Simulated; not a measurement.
**AlP: normal modes**

The task, for AlP: get the zone-centre phonons.

Method: DFT PBE, scalar-relativistic, plane waves, PAW.

3 further runs of the same task are left out: 3 set aside as unsound or not needed.

**1. The starting structure**

It takes space group P6_3mc (No. 186, hexagonal). The conventional cell has a = 3.888 Å, b = 3.888 Å, c = 6.381 Å, α = 90.00°, β = 90.00°, γ = 120.00°. Al (site symmetry 3m) is surrounded by 4 P at 2.38 to 2.39 Å. Around P (site symmetry 3m) lie 4 Al at 2.38 to 2.39 Å.

Structure file:

```cif
data_structure
_symmetry_space_group_name_H-M 'P 1'
_symmetry_Int_Tables_number 1
_cell_length_a 3.8877
_cell_length_b 6.3807
_cell_length_c 6.7337
_cell_angle_alpha 90.000
_cell_angle_beta 90.000
_cell_angle_gamma 90.000
_cell_volume 167.04
loop_
_atom_site_label
_atom_site_type_symbol
_atom_site_fract_x
_atom_site_fract_y
_atom_site_fract_z
_atom_site_occupancy
Al1 Al 0.50000 0.99996 0.16667 1
Al2 Al 0.00000 0.99996 0.66667 1
Al3 Al 0.00000 0.49996 0.33333 1
Al4 Al 0.50000 0.49996 0.83333 1
P1 P 0.50000 0.62504 0.16667 1
P2 P 0.00000 0.62504 0.66667 1
P3 P 0.00000 0.12504 0.33333 1
P4 P 0.50000 0.12504 0.83333 1
```

It goes back to an entry of the Materials Project, which need not be the stable form.

It is built from the cell relaxed beforehand with the same method (20.88 Å³/atom).

**2. The undisturbed cell**

input.yaml reads:

```yaml
crystal:
  lattice:
    - [-3.8876750221, 0.0, 0.0]
    - [0.0, 0.0, -6.3807248745]
    - [1.0e-10, -6.7336506615, 0.0]
  atoms:
    - { symbol: Al, position: [0.5, 0.9999563089, 0.1666666667] }
    - { symbol: Al, position: [0.0, 0.9999563089, 0.6666666667] }
    - { symbol: Al, position: [0.0, 0.4999563089, 0.3333333333] }
    - { symbol: Al, position: [0.5, 0.4999563089, 0.8333333333] }
    - { symbol: P, position: [0.5, 0.6250436911, 0.1666666667] }
    - { symbol: P, position: [0.0, 0.6250436911, 0.6666666667] }
    - { symbol: P, position: [0.0, 0.1250436911, 0.3333333333] }
    - { symbol: P, position: [0.5, 0.1250436911, 0.8333333333] }
basis:
  ecutwfc: 420
kpoints:
  mp_grid: { grid: [8, 4, 4] }
hamiltonian:
  xc: pbe
scf:
  occupations: { method: gaussian, width: 0.05 }
output:
  forces: true
  stress: true
  eigenvalues: true
  write_density: true
  write_potential: true
  elf: true
  volumetric_format: npy
```

On the command line:

```bash
> dft run input.yaml --threads 2 --pin off --max-ram 5120MiB --backend cpu --events-out ev --progress --plain --runs-dir out
```

The program printed:

```text
Warning: RAYON_NUM_THREADS=2 ignored (pool sized by the plan → 2); use --threads N
Engine: dft, aarch64-unknown-linux-gnu
Pseudopotentials: kind: paw
Pseudopotential: Al, paw, valence charge 3, recommended cutoff 420 eV (normal), Al.paw
Pseudopotential: P, paw, valence charge 5, recommended cutoff 420 eV (normal), P.paw
Functional definition: PBE
  parameter kappa = 0.804
  parameter beta = 0.06672455060314922
  exchange = pbe_x(kappa = kappa, mu = beta*pi^2/3)
  correlation = pbe_c(beta = beta)
Crystal: 8 atoms, lattice volume = 167.036 Å³
Basis set: ecut = 420 eV, 3263 PW (Γ), exchange–correlation on 54×90×96 points (8 copies of the dense FFT grid, shifted against one another)
Bands: 24, of which v1, the nominal top of the filled ones, is band 16 counted from 1 (15 counted from 0)
Symmetry: 8 space group operations
Space group: P63mc (ITA 186), of the structure as read, at distance tolerance 5.5e-5 Å
k-points: 45 of 128 (time reversal used)
Non-local potential: Al, projectors of the file, l = 0: 2, l = 1: 2, l = 2: 1
Non-local potential: P, projectors of the file, l = 0: 2, l = 1: 2, l = 2: 2
PAW form: soft (Blöchl's): semilocal exchange-correlation on the pseudo side does not see the compensation charge
PAW one-centre angular grid: Al, 110 points (default); XC on 64 Gauss nodes
PAW one-centre angular grid: P, 110 points (default); XC on 64 Gauss nodes
Initial density: superposition of atomic densities (neutral atoms: chi_scale 0, normalization atom), corrected by the library's trained network
Initial wavefunctions: pseudopotential atomic-orbital guess
Functional: x = pbe(κ = 0.804, μ = 0.2195149727645171), c = pbe(β = 0.06672455060314922)
SCF iter   1: F=—  HF=-5177.743814 eV  |F-HF|=—  |Δ(HF+E_count)|=         —  Δρ=1.18e-3  dr2=3.80e-3  ethr=1.77e-3  ⟨swp⟩=9.6  Hψ=7574  notcnv=0  defer=2
preconditioner: auto → Resta (q_TF=auto, 2.071 Å⁻¹)  ε∞=4.8  [insulator: Δε(μ)=1.948 eV  Ē_g=8.377 eV  σ=0.050 eV  W_gap=1.00  n_scr=22 (ndim 8)  ℏωp=16.3 eV  f_vac=0.000  D(μ)=0.00/eV (n_scr^D=0)  ε∞_Penn≈4.8]
SCF iter   2: F=—  HF=-5177.744762 eV  |F-HF|=—  |Δ(HF+E_count)|=   9.48e-4  Δρ=5.56e-4  dr2=7.11e-4  ethr=1.19e-5  ⟨swp⟩=2.5  Hψ=2194  notcnv=0  defer=55
SCF iter   3: F=—  HF=-5177.744927 eV  |F-HF|=—  |Δ(HF+E_count)|=   1.65e-4  Δρ=1.69e-4  dr2=5.65e-5  ethr=2.22e-6  ⟨swp⟩=2.6  Hψ=1710  notcnv=0  defer=55
SCF iter   4: F=—  HF=-5177.745021 eV  |F-HF|=—  |Δ(HF+E_count)|=   9.36e-5  Δρ=3.67e-5  dr2=3.00e-6  ethr=1.76e-7  ⟨swp⟩=2.8  Hψ=1844  notcnv=0  defer=55
SCF iter   5: F=—  HF=-5177.745024 eV  |F-HF|=—  |Δ(HF+E_count)|=   3.67e-6  Δρ=7.34e-6  dr2=1.29e-7  ethr=9.39e-9  ⟨swp⟩=2.1  Hψ=1606  notcnv=0  defer=55
SCF iter   6: F=-5177.745025 eV  HF=-5177.745025 eV  |F-HF|=5.75e-9  |Δ(HF+E_count)|=   1.62e-7  Δρ=1.22e-6  dr2=3.71e-9  ethr=3.13e-10  ⟨swp⟩=15.0  Hψ=8793  notcnv=0
SCF 1 converged in 6 iterations: F = -5177.745025 eV  dr2 = 3.71e-9
SCF converged after 6 iterations
Free energy (F): -5177.745025 eV
Harris-Foulkes:  -5177.745025 eV  (|F-HF|=5.75e-9)
Internal energy: -5177.745025 eV  (E = F + TS)
E sigma→0 (E₀):  -5177.745025 eV
Fermi energy:    5.877390 eV
--- Per-component energies (eV) ---
  E_band       = 13.441478
  E_kinetic    = 372.573176
  E_local      = -338.862234  (includes V_loc(G=0)·N_el)
  E_nonlocal   = 177.693125
  E_hartree    = 103.050948
  E_xc         = -405.098777
  E_vxc        = -358.877536  (∫ρ·V_xc dr)
  E_paw        = -4147.323741  (= ΣΔE_a)
  E_vpaw       = -45.187584  (= ΣTr[D̂ρ^β])
  E_aug_tail   = 0.000004  (compensation charges beyond the density's cutoff)
  E_ewald      = -939.777525
  E_smearing   = -0.000000  (= −TS)
  E_closure    = 0.000000  (closes the sum)
  Σ components = -5177.745025   (vs F -5177.745025, Δ=0.00e0)
--- Forces (eV/Å), atoms counted from 1 ---
  atom   1  Al    -0.00000000     0.00018465     0.00046919
  atom   2  Al    -0.00000000     0.00018465     0.00046919
  atom   3  Al     0.00000000    -0.00018465     0.00046919
  atom   4  Al     0.00000000    -0.00018465     0.00046919
  atom   5  P     -0.00000000     0.00000891    -0.00046455
  atom   6  P     -0.00000000     0.00000891    -0.00046455
  atom   7  P      0.00000000    -0.00000891    -0.00046455
  atom   8  P      0.00000000    -0.00000891    -0.00046455
  max |Σ_I F_I| component: 1.86e-5 eV/Å
--- Stress (GPa, compression-positive) ---
        0.021776       0.000000       0.000000
        0.000000       0.009539       0.000000
        0.000000       0.000000       0.021337
  P = ⅓ Tr σ = 0.0176 GPa (0.176 kbar)
--- Band table (eV; the first three rows and the last of 45) ---
  k-point 0: bands = ["-6.5663", "-4.9966", "-4.9477", "-4.3182", "-0.6218", "-0.4094", "0.4551", "1.4585", "2.7609", "2.9161", "3.9870", "3.9871", "4.0605", "4.7880", "4.8965", "4.8965", "6.8588", "7.2484", "8.0106", "8.2688", "8.8594", "9.1220", "9.1220", "9.5949"]
  k-point 1: bands = ["-6.4175", "-5.3952", "-4.8370", "-4.3147", "-0.4931", "-0.2321", "0.9890", "1.2625", "2.8923", "3.0162", "3.4303", "3.7299", "3.9794", "4.1693", "4.6530", "4.7692", "7.0469", "7.9116", "8.4799", "8.5821", "8.9847", "9.0899", "9.4701", "9.7276"]
  k-point 2: bands = ["-5.9940", "-5.9940", "-4.5582", "-4.5582", "-0.1919", "-0.1919", "1.5945", "1.5945", "2.4487", "2.4487", "3.2567", "3.2567", "4.1855", "4.1855", "4.4546", "4.4546", "7.5443", "7.5443", "8.9235", "8.9235", "9.3437", "9.3437", "9.8695", "9.8695"]
  k-point 44: bands = ["-4.6489", "-4.6489", "-4.6489", "-4.6489", "-0.4881", "-0.4881", "-0.4881", "-0.4881", "3.2766", "3.2766", "3.2766", "3.2766", "3.3013", "3.3013", "3.3013", "3.3013", "7.2055", "7.2055", "7.2055", "7.2055", "8.1852", "8.1852", "8.1852", "8.1852"]
```

It took 12 s on 2 threads of Arm Neoverse V1, shared host; peak memory 0.44 GiB.

Density in a lattice plane of the grid's cell (edges 6.38 and 6.73 Å, at 0.500 of the third edge), which holds Al and P.

Ten even steps from '0' (0.01 e/Å³) to '9' (0.78 e/Å³):
```
5899753222233432100013
6976886432111221000013
7621598541000111000013
7732698531000111000013
5887775321111111000013
3566532111111111000001
1222211000011110000001
0010000000000000000000
0000000000000000000000
0000000000000000000000
0000000000000000000000
0000000000000100000000
1111000000112222110000
1111100000135665321111
1111100001358877753211
0011100001377326985310
0011100001376215985410
1122100001369768864321
3343210001358997532222
4665421111246654211112
```
Columns run along the first of these edges and rows up along the second, over one cell in 22 and 20 even steps from the bottom left corner. Atoms in the plane (fractional): Al at (1.00, 0.17), Al at (0.50, 0.83), P at (0.63, 0.17), P at (0.13, 0.83).

ELF in the same plane.

Values, 12 rows by 12 columns:
```
0.84 0.77 0.62 0.85 0.81 0.29 0.17 0.63 0.54 0.16 0.07 0.47
0.70 0.04 0.07 0.92 0.94 0.24 0.20 0.03 0.19 0.07 0.05 0.46
0.77 0.57 0.49 0.85 0.83 0.27 0.05 0.21 0.27 0.07 0.05 0.42
0.63 0.71 0.63 0.54 0.35 0.20 0.27 0.30 0.18 0.05 0.04 0.24
0.16 0.20 0.15 0.08 0.04 0.05 0.09 0.10 0.06 0.03 0.02 0.05
0.03 0.03 0.02 0.01 0.01 0.02 0.03 0.03 0.02 0.01 0.01 0.02
0.09 0.10 0.06 0.03 0.02 0.05 0.15 0.20 0.15 0.08 0.04 0.05
0.27 0.30 0.18 0.05 0.04 0.24 0.63 0.71 0.63 0.54 0.35 0.20
0.04 0.21 0.27 0.07 0.05 0.42 0.77 0.57 0.49 0.85 0.83 0.27
0.21 0.03 0.20 0.06 0.05 0.46 0.70 0.04 0.07 0.92 0.93 0.24
0.18 0.63 0.54 0.16 0.07 0.47 0.84 0.77 0.62 0.85 0.81 0.29
0.90 0.94 0.85 0.60 0.29 0.44 0.90 0.94 0.85 0.60 0.29 0.44
```
Columns run along the first of these edges and rows up along the second, over one cell in 12 and 12 even steps from the bottom left corner. Atoms in the plane (fractional): Al at (1.00, 0.17), Al at (0.50, 0.83), P at (0.63, 0.17), P at (0.13, 0.83).

Both are smooth fields of the valence electrons: close to the nuclei they are not physical.

The highest ELF values outside the cores: 0.94 on the P–Al line, 1.2 Å from P.

The cell is repeated 2 times, 8 atoms in all. Reference values: F = -5177.7450 eV; pressure 0.02 GPa; largest force 0.001 eV/Å; gap on the mesh 1.96 eV.

**3. Zone-centre phonons by finite displacements**

Changes to input.yaml since step 2:

```diff
@@ -4,3 +4,3 @@
     - [0.0, 0.0, -6.3807248745]
-    - [1.0e-10, -6.7336506615, 0.0]
+    - [0.0, -6.7336506615, 0.0]
   atoms:
@@ -23,8 +23,8 @@
 output:
-  forces: true
-  stress: true
   eigenvalues: true
-  write_density: true
-  write_potential: true
-  elf: true
-  volumetric_format: npy
+phonons:
+  method: fd
+  supercell: [1, 1, 1]
+  amplitude: 0.02
+  eigenvectors: true
+  dielectric: false
```

On the command line:

```bash
> dft run input.yaml --threads 2 --pin off --max-ram 5120MiB --backend cpu --events-out ev --progress --plain --runs-dir out
```

The program printed, shortened:

```text
Warning: RAYON_NUM_THREADS=2 ignored (pool sized by the plan → 2); use --threads N
[...]
[... 4 set-up lines as earlier in the session ...]
[...]
Crystal: 8 atoms, lattice volume = 167.036 Å³
Basis set: ecut = 420 eV, 3263 PW (Γ), exchange–correlation on 54×90×96 points (8 copies of the dense FFT grid, shifted against one another)
Bands: 24, of which v1, the nominal top of the filled ones, is band 16 counted from 1 (15 counted from 0)
[... 1 set-up line as earlier in the session ...]
k-points: 45 of 128 (time reversal used)
[...]
SCF iter   1: F=—  HF=-5177.743814 eV  |F-HF|=—  |Δ(HF+E_count)|=         —  Δρ=1.18e-3  dr2=3.80e-3  ethr=1.77e-3  ⟨swp⟩=9.6  Hψ=7574  notcnv=0  defer=2
[...]
Symmetry: 2 space group operations
[...]
  atom   7  P     -0.00000000    -0.00000683    -0.00046958
  atom   8  P     -0.00000000    -0.00000683    -0.00046958
[...]
--- Band table (eV; the first three rows and the last of 45) ---
[... band rows left out ...]
[...]
--- Phonons: 8 displaced members + reference (amplitude 0.02 Å, Σ member SCF iterations 52) ---
  symmetry images taken by strict's conditions (phonons.symmetry_images: auto; settled by no image being taken that strict refuses)
  ASR residual: 3.886e-4 → 0.000e0 eV/Å²; symmetrization residual: 3.170e-3 eV/Å²
  largest component of a force at the reference: 4.7e-4 eV/Å
  ASR residual per site (eV/Å²): 1.84e-4 1.84e-4 1.84e-4 1.84e-4 3.89e-4 3.89e-4 3.89e-4 3.89e-4
  Γ frequencies (cm⁻¹): 0.00 0.00 0.00 104.94 105.11 105.37 141.20 156.29 185.47 279.32 319.64 332.56 373.30 386.09 396.70 402.13 409.34 409.51 409.55 412.45 415.64 419.63 425.72 425.78
  density of states and harmonic sums: on the 16×10×9 q-mesh, interpolated from the force constants of a 1×1×1 supercell (no non-analytic term)
  largest difference from the sums on the solved wave vectors: F 3.14e-1 eV, S 5.73e-4 and C_V 2.58e-4 eV/K
[...]
```

It took 90 s on 2 threads of Arm Neoverse V1, shared host; peak memory 0.56 GiB.

The modes, lowest first (cm⁻¹, without the LO–TO term): 1: 0, 2: 0, 3: 0, 4: 105, 5: 105, 6: 105, 7: 141, 8: 156, 9: 185, 10: 279, 11: 320, 12: 333, 13: 373, 14: 386, 15: 397, 16: 402, 17: 409, 18: 410, 19: 410, 20: 412, 21: 416, 22: 420, 23: 426, 24: 426. The cell doubles the primitive one, so its zone centre also holds the primitive cell's point q = (0, 1/2, 0). Three modes near zero are the rigid translations.

**4. What came out**

```
quantity                  value
   modes  24 from 0 to 426 cm⁻¹
```

In words: The cell is stable against its own zone-centre modes, which says nothing of other wave vectors.
